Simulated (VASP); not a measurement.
Crystal: Te2Pd.

```
Pd Te
1.0
     4.02800    0.00000    0.00000
    -2.01400    3.48835    5.11800
     0.00000    0.00000   10.23600
Pd Te
2 4
Direct
  0.00000 0.00000 0.00000
  0.00000 0.00000 0.50000
  0.33333 0.66667 0.79167
  0.66667 0.33333 0.20833
  0.33333 0.66667 0.29167
  0.66667 0.33333 0.70833
```

Base run:

| Quantity | Value |
| --- | --- |
| Program | VASP 6.6.1 |
| Functional | PBEsol |
| Potentials or basis | VASP PAW PBE potentials, release 64 (Pd, Te) |
| Cutoff | 450 eV |
| k mesh | 7 × 7 × 4 |
| Occupations | gaussian, width 0.05 eV |
| Spin | collinear spin, ferromagnetic start |
| Starting moments | [2.0, 2.0, 0.0, 0.0, 0.0, 0.0] μB |
| Hubbard terms | Pd d U = 2.5 eV |

Its results: pressure 1.6 GPa; largest force 0.653 eV/Å.

The run is repeated on the same cell with these changes: fixed moment from none to 4 μB. What comes out?

Pressure 5.1 GPa; site moments Pd +0.50; Te +0.44 μB; largest force 0.985 eV/Å.

Caveats: the PAW data sets were made with another functional, which shifts forces and pressure a little; the U is typed as a test and isn't derived for this compound; the total moment is fixed, so each spin has its own Fermi level (some runs).

Time and hardware: of two timed runs behind this (PBEsol+U single point; inputs of 6 atoms), the shorter took 12 min of wall time and the longer 15 min, on one MPI rank of Intel Xeon Platinum 8259CL (Skylake/Cascade Lake). Launch command: `mpirun -np 1 vasp_std > vasp.out`. The hosts were shared, so the times are rough.
